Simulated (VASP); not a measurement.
TiOs:

```xyz
2
Lattice="3.0800 0.0000 0.0000 0.0000 3.0800 0.0000 0.0000 0.0000 3.0800" Properties=species:S:1:pos:R:3 pbc="T T T"
Os    0.0000    0.0000    0.0000
Ti    1.5400    1.5400    1.5400
```

| Quantity | Value |
| --- | --- |
| Program | VASP 6.6.1 |
| Task | relaxation of cell and atoms |
| Functional | PBE |
| Potentials or basis | VASP PAW PBE potentials, release 64 (Os_pv, Ti_pv) |
| Cutoff | 600 eV |
| k mesh | 9 × 9 × 9 |
| Occupations | fermi-dirac, width 0.05 eV |
| Spin | no spin polarisation |

At the start: pressure 4.2 GPa; volume 14.61 Å³/atom.

Problem. How do energy, volume and symmetry change on relaxing?

Solution. Over 3 steps the energy falls by 3.1 meV/atom and the volume is 14.85 Å³/atom (+1.7 %); space group Pm-3m (No. 221, to 0.05 Å).

Step by step:
```csv
step,energy change (eV),largest force (eV/Å),pressure (GPa),volume (Å³)
1,0.0000,0.0000,4.19,29.22
2,0.0264,0.0000,-8.70,30.86
3,-0.0063,0.0000,-0.09,29.71
```

Final structure:
```
Os Ti
1.0
     3.09714    0.00000    0.00000
     0.00000    3.09714    0.00000
     0.00000    0.00000    3.09714
Os Ti
1 1
Direct
  0.00000 0.00000 0.00000
  0.50000 0.50000 0.50000
```

Timing: the PBE cell relaxation behind this (2 atoms in its input) needed 66 s of wall time on one MPI rank of AMD EPYC 7R13 (Zen 3). Command: `mpirun -np 1 vasp_std > vasp.out`. The host was shared with other jobs, which can slow a run.
